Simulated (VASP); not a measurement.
ZrBrN under changes of volume

One of the cells (24.970 Å³/atom); the others are scaled copies at fixed shape and fractional positions:

```
Zr Br N
1.0
     3.51963    0.00000    0.00000
    -1.75981    3.04809    0.00000
     0.00000    0.00000   13.96542
Zr Br N
2 2 2
Direct
  0.00000 0.00000 0.16380
  0.00000 0.00000 0.83620
  0.33333 0.66667 0.68941
  0.66667 0.33333 0.31059
  0.33333 0.66667 0.12092
  0.66667 0.33333 0.87908
```

The cell comes from a database or a generator and needn't be the stable form of this composition.

* Program: VASP 6.6.1
* Functional: PBE
* Potentials or basis: VASP PAW PBE potentials, release 64 (Zr_sv, Br, N)
* Cutoff: 520 eV
* k mesh: 9 × 9 × 2
* Occupations: fermi-dirac, width 0.05 eV
* Spin: no spin polarisation

| volume (Å³/atom) | energy over the lowest point (meV/atom) | pressure (GPa) | gap on the mesh (eV) | largest force (eV/Å) |
| --- | --- | --- | --- | --- |
| 23.012 | 18.74 | 5.2 | 2.88 | 0.446 |
| 23.502 | 6.11 | 3.0 | 2.87 | 0.253 |
| 23.991 | 0.00 | 0.9 | 2.85 | 0.075 |
| 24.970 | ? | ? | ? | ? |
| 25.460 | 14.68 | -4.0 | 2.79 | 0.530 |
| 25.950 | 28.82 | -5.3 | 2.76 | 0.680 |

What does the run at 24.970 Å³/atom give?

Energy over the lowest point 4.84 meV/atom; pressure -2.5 GPa; gap on the mesh 2.81 eV; largest force 0.370 eV/Å.

Worked out: A Birch-Murnaghan fit of order 3 (a polynomial in V^(-2/3)) to the other rows has its minimum at 24.25 Å³/atom with B0 = V·E''(V) = 90 GPa and B' = 4.2 at fixed shape and positions, which overstates the stiffness. It gives 4.84 meV/atom at 24.970 Å³/atom, against the run's 4.84, and -dE/dV = -2.5 GPa, against -2.5. A straight line through the other rows of the gap, of slope -1.01 eV per unit of ln V, gives 2.80 eV, against the run's 2.81.

Energies are extrapolated to zero smearing.

Caveats: an odd mesh through Γ misses points on the zone boundary, where band edges often lie; this functional lacks dispersion, which binds the layers, so the pressure and a relaxed spacing across them are unreliable. Spin-orbit coupling on Br, Zr is left out.

Time and hardware: 6 timed runs behind this (PBE equation of state; inputs of 6 atoms) took 1.9 to 2.2 min of wall time each (median 2.1 min), on one MPI rank of AMD EPYC 9R14 (Zen 4). Launch command: `mpirun -np 1 vasp_std > vasp.out`. The hosts were shared, so the times are rough.
